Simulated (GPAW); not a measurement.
The system is ScGa3.

```
Ga Sc
1.0
     4.09500    0.00000    0.00000
     0.00000    4.09500    0.00000
     0.00000    0.00000    4.09500
Ga Sc
3 1
Direct
  0.50000 0.50000 0.00000
  0.50000 0.00000 0.50000
  0.00000 0.50000 0.50000
  0.00000 0.00000 0.00000
```

| Property | Result |
| --- | --- |
| Program | GPAW 26.7.0 |
| Task | relaxation of cell and atoms |
| Functional | revPBE |
| Dispersion | D3(BJ) |
| Potentials or basis | the program's PAW data sets (release 1.2.1) made for this functional |
| Cutoff | 600 eV |
| Basis | pw |
| k mesh | 7 × 7 × 7 |
| Occupations | fermi-dirac, width 0.05 eV |
| Spin | no spin polarisation |

At the start: pressure -3.8 GPa; volume 17.17 Å³/atom.

Question: How do energy, volume and symmetry change on relaxing?

Answer: Over 15 steps the energy falls by 11.3 meV/atom and the volume is 16.30 Å³/atom (-5.0 %); space group Pm-3m (No. 221, to 0.05 Å).

The path:
| step | energy change (eV) | largest force (eV/Å) | pressure (GPa) | volume (Å³) |
| --- | --- | --- | --- | --- |
| 1 | 0.0000 | 0.0000 | -3.80 | 68.67 |
| 2 | -0.0050 | 0.0000 | -3.60 | 68.46 |
| 3 | -0.0139 | 0.0000 | -3.21 | 68.05 |
| 4 | -0.0248 | 0.0000 | -2.63 | 67.48 |
| 5 | -0.0354 | 0.0000 | -1.85 | 66.77 |
| 6 | -0.0429 | 0.0000 | -0.90 | 65.97 |
| 7 | -0.0453 | 0.0000 | 0.18 | 65.14 |
| 8 | -0.0453 | 0.0000 | 0.17 | 65.14 |
| 9 | -0.0453 | 0.0000 | 0.17 | 65.14 |
| 10 | -0.0453 | 0.0000 | 0.16 | 65.15 |
| 11 | -0.0453 | 0.0000 | 0.15 | 65.16 |
| 12 | -0.0453 | 0.0000 | 0.13 | 65.17 |
| 13 | -0.0453 | 0.0000 | 0.12 | 65.18 |
| 14 | -0.0453 | 0.0000 | 0.10 | 65.20 |
| 15 | -0.0453 | 0.0000 | 0.08 | 65.21 |

Final structure:
```cif
data_structure
_symmetry_space_group_name_H-M 'P 1'
_symmetry_Int_Tables_number 1
_cell_length_a 4.0251
_cell_length_b 4.0251
_cell_length_c 4.0251
_cell_angle_alpha 90.000
_cell_angle_beta 90.000
_cell_angle_gamma 90.000
_cell_volume 65.21
loop_
_atom_site_label
_atom_site_type_symbol
_atom_site_fract_x
_atom_site_fract_y
_atom_site_fract_z
_atom_site_occupancy
Ga1 Ga 0.50000 0.50000 0.00000 1
Ga2 Ga 0.50000 0.00000 0.50000 1
Ga3 Ga 0.00000 0.50000 0.50000 1
Sc1 Sc 0.00000 0.00000 0.00000 1
```

Caveat: the real-space grid changes only in steps as the cell moves; pairwise dispersion overbinds metals, which lowers pressure and volume.

The revPBE+D3(BJ) cell relaxation behind this (4 atoms in its input) took 3.3 min (wall time) on one thread of Arm Neoverse V1. The host was shared, so the time is rough.
